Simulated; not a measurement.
ZrO2:

```
Zr O
1.0
     3.59610    0.00000    0.00000
     0.00000    3.59610    0.00000
     0.00000    0.00000    5.17700
Zr O
2 4
Direct
  0.50000 0.50000 0.50000
  0.00000 0.00000 0.00000
  0.50000 0.00000 0.79700
  0.50000 0.00000 0.29700
  0.00000 0.50000 0.70300
  0.00000 0.50000 0.20300
```

* Program: an electronic-structure code
* Task: relaxation of cell and atoms
* Functional: PBEsol
* Dispersion: D4
* Potentials or basis: built-in PAW
* Cutoff: 420 eV (not typed: the program's choice for these potentials)
* k mesh: 7 × 7 × 5
* Occupations: fermi-dirac, width 0.05 eV
* Spin: no spin polarisation

At the start: volume 11.16 Å³/atom.

Q: Where does the relaxation end?

A: It ends after 8 steps and the volume is 10.97 Å³/atom (-1.7 %); space group P4_2/nmc (No. 137, to 0.05 Å).

The path:
```
step  energy change (eV)  largest force (eV/Å)  volume (Å³)
   1              0.0000                0.0672        66.95
   2             -0.0191                0.0003        65.63
   3             -0.0189                0.0049        65.84
   4             -0.0189                0.0044        65.88
   5             -0.0189                0.0026        65.88
   6             -0.0138                0.0019        65.88
   7             -0.0140                0.0000        65.84
   8             -0.0138                0.0001        65.84
```

Final structure:
```
Zr O
1.0
     3.57441    0.00000    0.00000
     0.00000    3.57441    0.00000
     0.00000    0.00000    5.15296
Zr O
2 4
Direct
  0.50000 0.50000 0.50000
  0.00000 0.00000 0.00000
  0.50000 0.00000 0.79663
  0.50000 0.00000 0.29663
  0.00000 0.50000 0.70337
  0.00000 0.50000 0.20337
```

Caveat: the plane-wave basis is chosen anew once the cell has moved, so the energies of steps on either side of that aren't comparable; the pressure holds a Pulay correction of +0.8 GPa for the finite cutoff; the PAW data sets come from PBE, with cores solved anew for the run's functional, which leaves a small shift of forces and pressure.

Timing: the PBEsol+D4 cell relaxation behind this (6 atoms in its input) took 5.5 s of wall time on 2 threads of AMD EPYC 9R45 (Zen 5), with a peak memory of 0.45 GiB. The command was `dft run input.yaml --threads 2 --pin off --max-ram 5632MiB --backend cpu --events-out ev --progress --plain --runs-dir out`. The host was shared, and the program was a development build.
